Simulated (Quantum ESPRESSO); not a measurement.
# HoHg: single point with PBE

The system is HoHg.

```xyz
2
Lattice="3.6460 0.0000 0.0000 0.0000 3.6460 0.0000 0.0000 0.0000 3.6460" Properties=species:S:1:pos:R:3 pbc="T T T"
Hg    0.0000    0.0000    0.0000
Ho    1.8230    1.8230    1.8230
```

| Quantity | Value |
| --- | --- |
| Program | Quantum ESPRESSO 7.5 |
| Task | single point |
| Functional | PBE |
| Potentials or basis | SSSP 1.3 efficiency PBE |
| Cutoff | 816 eV |
| Density cutoff | 5987 eV |
| k mesh | 7 × 7 × 7 |
| Occupations | fermi-dirac, width 0.05 eV |
| Spin | collinear spin, ferromagnetic start |
| Starting moments | [0.0, 5.5] μB |

```yaml
Pressure: 5.8 GPa
Band_gap_on_the_k_mesh: none (metal or under the smearing width)
Net_moment: 3.46 μB per cell
Absolute_moment: 3.51 μB per cell
Site_moments: Hg -0.02; Ho +3.47 μB
Valence_electrons_inside_the_program's_atomic_spheres: Hg 18.91; Ho 19.06
```

Levels at points of the mesh, in eV from the Fermi level:
Spin up:
| k point | band 18 | band 19 | band 20 | band 21 | band 22 | band 23 | band 24 | band 25 | band 26 | band 27 |
| --- | --- | --- | --- | --- | --- | --- | --- | --- | --- | --- |
| (0.00, 0.00, 0.00) | -2.11 | -2.11 | -2.11 | -2.02 | 0.82 | 0.82 | 4.93 | 4.93 | 4.93 | 5.04 |
Spin down:
```tsv
k point	band 15	band 16	band 17	band 18	band 19	band 20	band 21	band 22	band 23	band 24
(0.00, 0.00, 0.00)	-0.50	-0.14	-0.14	-0.14	0.87	0.87	0.87	1.03	1.03	5.08
```

Wall time 4.4 min on 1 thread of Arm Neoverse N1, with other jobs on the host, peak memory 0.57 GiB.

Caveat: the magnetic or orbital state may not be the lowest; without U or exact exchange the f levels are misplaced, which can close gaps and shift moments and volumes. The state reached can hang on the start; a lower one may exist.
